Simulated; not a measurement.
CH4 on a (001) slab of MoSe2 (R3m (No. 160)), 3 planes, outer planes Se (top) and Se (bottom), 1 a cell of 37.3 Å², relaxed and still whole (its atoms last):

```
CELL_PARAMETERS angstrom
6.56537 0.00000 0.00000
-3.28269 5.68578 0.00000
0.00000 0.00000 23.11669
ATOMIC_POSITIONS crystal
Se 0.66667 0.33333 0.34607
Se 0.66667 0.83333 0.34607
Se 0.16667 0.33333 0.34607
Se 0.16667 0.83333 0.34607
Mo 0.50002 0.49997 0.41856
Mo 0.50001 0.00001 0.41856
Mo 0.99993 0.49997 0.41856
Mo 0.99997 0.00000 0.41843
Se 0.66664 0.33329 0.49109
Se 0.66706 0.83349 0.49095
Se 0.16644 0.33296 0.49095
Se 0.16635 0.83353 0.49089
C 0.32164 0.71362 0.63828
H 0.45694 0.88212 0.62037
H 0.32791 0.56985 0.61580
H 0.35343 0.70650 0.68456
H 0.14819 0.69602 0.63193
```

Computed with an electronic-structure code, DFT PBE+D3(BJ), scalar-relativistic, plane waves, PAW. Settings: cutoff 420 eV, Γ-centred mesh 3×3×1 on the computed 17-atom cell, Gaussian smearing of 0.05 eV; no spin polarisation. The cell repeats along c with a dipole correction in the vacuum.

It binds with 0.15 eV a molecule against the clean slab and the free molecule (no zero-point or thermal terms); its shortest contact is H–Se 3.20 Å. Take first-order desorption with no barrier to adsorption, no reaction on the face and an assumed prefactor of 10^13 s⁻¹.

(1) How long does a molecule stay at 573 K?

(2) Where does its peak lie in a desorption experiment heated at 5 K/s?

(3) Is this physisorption or chemisorption?

Results:

(1) τ = ν⁻¹·exp(E/k_BT) with k_BT = 0.0494 eV: E/k_BT = 3.0, so τ ≈ 2×10^-12 s. At about one hit a site a second (10⁻⁶ mbar) the coverage is near τ × 1 s⁻¹, so a layer needs more than atmospheric pressure.

(2) The peak obeys E/(k_B·T_p²) = (ν/β)·exp(−E/k_BT_p). Solving gives T_p ≈ 60 K (E/k_BT_p = 29.0). An error of 0.1 eV in E moves it by about 40 K, and larger molecules have larger prefactors, which lowers it.

(3) The tightest contact, C–Se 3.75 Å, is 1.91 times the sum of covalent radii, and deformation and lateral interaction add up to 0.00 eV; under 0.01 e cross the plane between them. This is physisorption.

The reference crystal is a form of MoSe2, which isn't its usual structure.

Wall times, where recorded: PBE+D3(BJ) single point (3 runs, 5 to 17 atoms), 1.9 to 21 s each on 4 threads; PBE+D3(BJ) cell relaxation (3 atoms), 42 s on one thread; PBE+D3(BJ) relaxation (4 runs, 5 to 17 atoms), 30 s to 5.6 min each on 1 to 4 threads. They ran on Arm Neoverse V1 or Arm Neoverse V2 (where recorded). Launch command of the longest: `dft run input.yaml --threads 4 --pin off --max-ram 10240MiB --backend cpu --events-out ev --progress --plain --runs-dir out`. This isn't a like-for-like benchmark. Some hosts were shared, so the times are rough. The program was a development build.
